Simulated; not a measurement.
**Ag$_{2}$F, one cell by several methods**

```yaml
crystal:
  lattice:
    - [2.97735, 0.00000, 0.00000]
    - [-1.48868, 2.57846, 0.00000]
    - [0.00000, 0.00000, 5.68800]
  atoms:
    - { symbol: Ag, position: [0.66667, 0.33333, 0.30490] }
    - { symbol: Ag, position: [0.33333, 0.66667, 0.69510] }
    - { symbol: F, position: [0.00000, 0.00000, 0.00000] }
```

Atoms are numbered in the order listed.

The cell comes from COD entry 1509798, which wasn't checked; take it as a given geometry.

Methods: DFT, PBE, PAW with the program's default frozen-core files, scalar-relativistic; DFT, PBE, all-electron PAW with datasets made for the crystal, scalar-relativistic; DFT, PBE, all-electron LAPW, scalar-relativistic.

For PAW: a Γ-centred 12×12×6 k mesh, Fermi–Dirac smearing of 0.03 eV, cutoff 420 eV, no spin polarisation. The crystal-made all-electron datasets (AE datasets) take a cutoff of 300 eV at this cell. LAPW targets a basis error of 0.5 meV/atom. The runs share mesh, smearing and spin set-up. Plane-wave (PAW) pressures include the program's estimate of the Pulay term.

Stress and pressure are positive in compression.

Levels count from the Fermi level.

```
                      quantity     PAW  AE datasets    LAPW
                pressure (GPa)    6.24         6.20    6.20
               stress xx (GPa)    5.59         5.56    5.56
               stress zz (GPa)    7.54         7.49    7.48
        force on Ag1, z (eV/Å)   0.261        0.259   0.258
highest filled level at A (eV)  -2.636       -2.638  -2.638
  lowest empty level at A (eV)   0.113        0.110   0.110
highest filled level at K (eV)  -1.531       -1.532  -1.532
  lowest empty level at K (eV)   4.611        4.612   4.612
highest filled level at H (eV)  -2.235       -2.235  -2.235
  lowest empty level at H (eV)   4.250        4.250   4.250
```

PAW's pressure differs from the LAPW value by +0.04 GPa. Datasets made for the crystal and LAPW share parts of one code, so their agreement isn't an independent check.

Run times: 3 timed runs behind this (inputs of 3 atoms) took 21 s to 1.7 min of wall time each, on one thread (processor not recorded). Launch command: `dft run input.yaml --threads 1 --pin off --max-ram 3072MiB --backend cpu --events-out ev --progress --plain --runs-dir out`. The program was a development build.
